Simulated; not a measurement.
**Bands of EuN**

```
CELL_PARAMETERS angstrom
0.00000 2.53470 2.53470
2.53470 0.00000 2.53470
2.53470 2.53470 0.00000
ATOMIC_POSITIONS crystal
Eu 0.00000 0.00000 0.00000
N 0.50000 0.50000 0.50000
```

Atoms are numbered in the order listed.

Structure from Materials Project entry mp-20340 (possibly hypothetical), not relaxed further.

Where the f shell is localised, expect the real compound to differ from this run without U.

The magnetic state is the one reached from the start moments; no search over orders was made, so it needn't be the ground state.

No spin–orbit coupling, which matters for the heavy atoms here.

Computed with DFT, PBE, all-electron LAPW, scalar-relativistic.

Sampling and basis: a Γ-centred 11×11×11 k mesh, Fermi–Dirac smearing of 0.08 eV, basis error target 0.5 meV/atom, spin-polarised from start moments Eu1 7, N2 -1 μB, ending with a cell moment of 6.00 μB.

Points in fractions of the reciprocal vectors of this cell: Γ (0, 0, 0), X (0.5, 0, 0.5), U (0.625, 0.25, 0.625), K (0.375, 0.375, 0.75), L (0.5, 0.5, 0.5), W (0.5, 0.25, 0.75). The path joins them by straight lines in the order Γ–X–U–K–Γ–L–W–X; legs that retrace an earlier one aren't tabulated. Energies are in eV from the Fermi level.

(1) Metal or insulator at this level of theory?

(2) Tabulate bands 21 to 26 of the spin-up channel, counted from the lowest band of the run, along the path.

Answers

(1) No gap opens: metallic or semimetallic.

(2) 
```csv
k (1/Å),point,band 21,band 22,band 23,band 24,band 25,band 26
0.00,Γ,-0.33,-0.33,1.37,1.37,1.37,3.29
0.31,,-0.36,-0.36,0.36,1.06,1.06,2.70
0.62,,-0.41,-0.41,-0.19,0.84,0.84,1.61
0.93,,-0.42,-0.42,-0.37,0.72,0.87,0.87
1.24,X,-0.41,-0.40,-0.34,0.34,0.93,0.93
1.35,,-0.40,-0.40,-0.34,0.19,0.85,1.13
1.46,,-0.40,-0.40,-0.34,-0.05,0.64,1.54
1.57,,-0.40,-0.39,-0.33,-0.25,0.38,2.10
1.68,U,-0.40,-0.38,-0.36,-0.31,0.13,2.79
1.87,,-0.41,-0.38,-0.35,-0.30,-0.02,3.42
2.06,,-0.41,-0.39,-0.32,-0.29,-0.11,4.35
2.25,,-0.41,-0.38,-0.35,-0.30,-0.02,3.42
2.44,K,-0.40,-0.38,-0.36,-0.31,0.13,2.79
2.77,,-0.45,-0.33,-0.31,-0.24,-0.17,5.02
3.09,,-0.44,-0.35,-0.13,-0.07,0.20,4.07
3.42,,-0.37,-0.34,0.44,0.62,0.89,3.50
3.75,Γ,-0.33,-0.33,1.37,1.37,1.37,3.29
4.02,,-0.37,-0.33,0.65,0.87,0.87,3.48
4.29,,-0.44,-0.33,-0.02,0.15,0.15,4.00
4.56,,-0.50,-0.32,-0.25,-0.23,-0.23,4.91
4.82,L,-0.50,-0.33,-0.33,-0.32,-0.30,5.63
5.04,,-0.49,-0.35,-0.33,-0.30,-0.29,5.48
5.26,,-0.45,-0.38,-0.32,-0.28,-0.21,4.78
5.48,,-0.41,-0.39,-0.32,-0.29,-0.11,4.35
5.70,W,-0.34,-0.34,-0.34,-0.32,-0.11,4.26
5.86,,-0.37,-0.34,-0.34,-0.26,-0.01,3.13
6.01,,-0.39,-0.38,-0.34,-0.12,0.27,2.14
6.17,,-0.40,-0.40,-0.34,0.12,0.69,1.35
6.32,X,-0.41,-0.40,-0.34,0.34,0.93,0.93
```

Run time: the run behind this (2 atoms in its input) took 52 s of wall time on one thread (processor not recorded). The program was a development build.
